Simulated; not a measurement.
Density of states of AlGaP2 (P-4m2, a = 3.896 Å, b = 3.896 Å, c = 5.502 Å, α = 90.00°, β = 90.00°, γ = 90.00°), in states per eV and primitive cell, averaged over bins of 0.3 eV. Computed with an electronic-structure code, DFT PBE, scalar-relativistic, plane waves, PAW.

Cutoff 420 eV; k points 8×8×6 on the computed 4-atom cell (Γ-centred); Gaussian smearing, width 0.02 eV; no spin polarisation.

The cell is relaxed at this level. The states (both spins) are summed by tetrahedra on a 12×12×9 mesh at the self-consistent density. Energies are bin centres; the table starts no lower than −8 eV and ends at 6 eV, or lower where the solved bands end.

The gap is 1.63 eV at this level, with the zero inside it.

```
E − E_F (eV) total P 3p Al 3p Ga 4p Ga 4s
       -7.10   0.20  0.09   0.00   0.00   0.10
       -6.80   1.47  0.65   0.10   0.05   0.56
       -6.50   3.04  1.41   0.14   0.11   0.91
       -6.20   1.50  0.72   0.08   0.09   0.30
       -5.90   1.70  0.90   0.07   0.10   0.11
       -5.60   1.23  0.65   0.06   0.07   0.08
       -5.30   0.99  0.52   0.06   0.05   0.06
       -5.00   0.73  0.39   0.04   0.04   0.05
       -4.70   0.57  0.31   0.04   0.04   0.04
       -4.40   1.00  0.58   0.12   0.15   0.03
       -4.10   2.37  1.43   0.33   0.39   0.05
       -3.80   2.28  1.39   0.32   0.35   0.05
       -3.50   2.46  1.52   0.35   0.37   0.05
       -3.20   3.06  1.95   0.43   0.47   0.05
       -2.90   3.29  2.18   0.48   0.47   0.04
       -2.60   3.34  2.28   0.45   0.45   0.04
       -2.30   3.01  2.13   0.37   0.39   0.02
       -2.00   3.11  2.28   0.35   0.37   0.02
       -1.70   2.47  1.88   0.22   0.30   0.01
       -1.40   1.40  1.11   0.11   0.14   0.01
       -1.10   0.73  0.61   0.04   0.06   0.00
       -0.80   0.07  0.06   0.00   0.00   0.00
       -0.50   0.00  0.00   0.00   0.00   0.00
       -0.20   0.00  0.00   0.00   0.00   0.00
        0.10   0.00  0.00   0.00   0.00   0.00
        0.40   0.00  0.00   0.00   0.00   0.00
        0.70   0.00  0.00   0.00   0.00   0.00
        1.00   0.30  0.04   0.06   0.06   0.05
        1.30   0.84  0.14   0.16   0.15   0.13
        1.60   1.55  0.30   0.27   0.25   0.27
        1.90   2.33  0.52   0.39   0.34   0.42
        2.20   2.98  0.67   0.52   0.39   0.44
        2.50   2.84  0.60   0.51   0.35   0.25
        2.80   2.62  0.57   0.45   0.39   0.12
        3.10   1.92  0.44   0.29   0.34   0.09
        3.40   1.76  0.34   0.35   0.35   0.07
        3.70   3.77  0.64   0.82   1.01   0.10
        4.00   3.81  0.72   0.87   0.94   0.09
        4.30   2.87  0.59   0.64   0.66   0.06
        4.60   2.75  0.55   0.63   0.64   0.05
        4.90   3.15  0.63   0.69   0.68   0.06
        5.20   2.92  0.59   0.64   0.51   0.06
        5.50   1.99  0.40   0.45   0.34   0.04
        5.80   2.09  0.43   0.43   0.37   0.05
```

The columns after the total are the main Löwdin projections on the occupied valence shells of the potentials; 2 others are left out. The rest of the total lies in those, in shells that are empty in the free atom, which aren't projected, and between the atoms.

Whether AlGaP2 exists in this form wasn't checked.

Cost: 1 run of about 1.5 core-minutes, on Arm Neoverse V2 (shared hosts).